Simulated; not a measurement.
**Electron masses and the choice of a transistor channel**

Plane-wave DFT, PBE, scalar-relativistic PAW potentials, cutoff 420 eV, no spin-orbit coupling; no spin polarisation. Relaxed crystals whose conduction band edge is a single valley at Γ; masses by central differences along the Cartesian axes of the standard setting. A star marks a structure that wasn't matched here to a measured phase, so it may never have been made and needn't be stable; unstarred phases aren't always the most stable ones.

| crystal | gap (eV) | gap kind | m_x | m_y | m_z (mₑ) |
| --- | --- | --- | --- | --- | --- |
| AlN (P6_3mc) | 4.03 | direct | 0.296 | 0.296 | 0.282 |
| MgO (Fm-3m) | 4.46 | direct | 0.337 | 0.337 | 0.337 |
| AlGaN₂ (P3m1)* | 2.69 | direct | 0.224 | 0.224 | 0.223 |
| ZnSe (F-43m) | 1.15 | direct | 0.0906 | 0.0906 | 0.0906 |

Question: Take a film 7 nm thick, normal along z, current along x, at 300 K. Work out the injection velocity, the density-of-states capacitance and the confinement shift.

Answer: For a non-degenerate gas v_T = √(2k_BT/πm_x) = 5.38×10⁶ cm/s ÷ √(m_x/mₑ); one valley with both spins has C_Q = e²√(m_x m_y)/πħ² = 66.9 μF/cm² × √(m_x m_y)/mₑ; hard walls lift the first subband by ħ²π²/(2m_z t²) = 376 meV nm² ÷ (t² m_z/mₑ).
| crystal | v_T (10⁷ cm/s) | C_Q (μF/cm²) | shift (meV) |
| --- | --- | --- | --- |
| AlN (P6_3mc) | 0.99 | 19.8 | 27 |
| MgO (Fm-3m) | 0.93 | 22.5 | 23 |
| AlGaN₂ (P3m1)* | 1.14 | 15.0 | 34 |
| ZnSe (F-43m) | 1.79 | 6.1 | 85 |

Question: With a gate oxide of 1 nm equivalent thickness (3.45 μF/cm²), which gives the most current per gate overdrive in the ballistic limit?

Answer: The gate capacitance is the series value C_G = 1/(1/C_ox + 1/C_Q), and the current goes as C_G v_T: ZnSe (F-43m) 1.00, AlGaN₂ (P3m1)* 0.81, AlN (P6_3mc) 0.74, MgO (Fm-3m) 0.71 (relative). For an isotropic mass C_G v_T peaks where C_Q = C_ox, at about 0.05 mₑ. The lightest mass wins here, since its C_Q of 6.1 μF/cm² costs less than its speed gains. C_Q is the degenerate value and v_T the non-degenerate one; at high drain bias only forward-going states fill, which halves C_Q, while degeneracy raises the velocity, so values within about 10 % of each other aren't ranked. Scattering and the charge centroid are left out, and so are side valleys, which confinement lifts less and can make the lowest. Members with gaps over 3 eV here are hard to dope and contact. Where the shift is under 25 meV (MgO (Fm-3m)) higher subbands (the second lies three shifts above the first) fill in part at 300 K, so C_Q is larger than given. Semilocal functionals give gaps too small and so, as a rule, masses too light.

Cost: about 2.8 core-minutes for the runs cited, on Arm Neoverse V2, AMD EPYC 9R45 (Zen 5), Intel Xeon Platinum 8375C (Ice Lake) and other processors (shared hosts).